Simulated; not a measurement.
VO2, 12 atoms in the cell. The typed cell holds 12 atoms: a = 2.933 Å, b = 7.360 Å, c = 7.415 Å, α = 88.48°, β = 80.02°, γ = 81.12°. The cell comes from a database or a generator and needn't be the stable form of this composition.

- Program: an electronic-structure code
- Task: relaxation of cell and atoms
- Functional: LDA
- Potentials or basis: built-in PAW
- Cutoff: 420 eV (not typed: the program's choice for these potentials)
- k mesh: 9 × 4 × 4
- Occupations: fermi-dirac, width 0.05 eV
- Spin: collinear spin, ferromagnetic start
- Starting moments: [2.0, 2.0, 2.0, 2.0, 0.0, 0.0, 0.0, 0.0, 0.0, 0.0, 0.0, 0.0] μB

Potentials or basis: built-in PAW.

The run is started by

```sh
$ dft run input.yaml --threads 4 --pin off --max-ram 11264MiB --backend cpu --events-out ev --progress --plain --runs-dir out
```

Hardware: 4 threads of Intel(R) Xeon(R) Processor @ 2.50GHz (Skylake/Cascade Lake) (shared host).

Question: How long does it take, and how much memory?

Answer: Wall time 9.7 min on 4 threads of Intel(R) Xeon(R) Processor @ 2.50GHz (Skylake/Cascade Lake), on a shared host, peak memory 1.3 GiB. Counts: scf iterations 137, plane waves 2657, k points 74, bands 66, ion steps 12.
